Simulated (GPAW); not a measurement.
The system is Ga.

```xyz
4
Lattice="3.8170 -2.3266 0.0000 3.8170 2.3266 0.0000 0.0000 0.0000 4.4883" Properties=species:S:1:pos:R:3 pbc="T T T"
Ga    2.5773   -1.5260    1.1221
Ga    2.5773    1.5260    3.3662
Ga    5.0566    1.5260    3.3662
Ga    5.0566   -1.5260    1.1221
```

This isn't the form of Ga at room conditions, which is orthorhombic.

| Quantity | Value |
| --- | --- |
| Program | GPAW 26.7.0 |
| Task | relaxation of cell and atoms |
| Functional | PBEsol |
| Potentials or basis | PAW data sets generated in the run's folder for this functional |
| Cutoff | 600 eV |
| Basis | pw |
| k mesh | 6 × 6 × 5 |
| Occupations | fermi-dirac, width 0.05 eV |
| Spin | no spin polarisation |

At the start: pressure 0.6 GPa; volume 19.93 Å³/atom.

Question: How do energy, volume and symmetry change on relaxing?

Answer: Over 10 steps the energy falls by 3.1 meV/atom and the volume is 20.00 Å³/atom (+0.4 %); space group Cmcm (No. 63, to 0.05 Å).

The path:
```
step  energy change (eV)  largest force (eV/Å)  pressure (GPa)  volume (Å³)
   1              0.0000                0.0425            0.60        79.72
   2             -0.0006                0.0410            0.54        79.78
   3             -0.0061                0.0405           -0.38        80.87
   4             -0.0065                0.0355           -0.45        80.94
   5             -0.0085                0.0055           -0.63        81.10
   6             -0.0099                0.0397           -0.58        80.97
   7             -0.0112                0.0685           -0.34        80.59
   8             -0.0119                0.0624           -0.11        80.25
   9             -0.0124                0.0333            0.04        80.03
  10             -0.0126                0.0085            0.05        80.02
```

Final structure:
```
Ga
1.0
     3.85598   -2.27984    0.00000
     3.85598    2.27984    0.00000
     0.00000    0.00000    4.55103
Ga
4
Direct
  0.66176 0.01656 0.25000
  0.01656 0.66176 0.75000
  0.33824 0.98344 0.75000
  0.98344 0.33824 0.25000
```

Caveat: the real-space grid changes only in steps as the cell moves.

Cost: the PBEsol cell relaxation behind this (4 atoms in its input) took 5.7 min (wall time) on one thread of Arm Neoverse V1. The host was shared, so the time is rough.
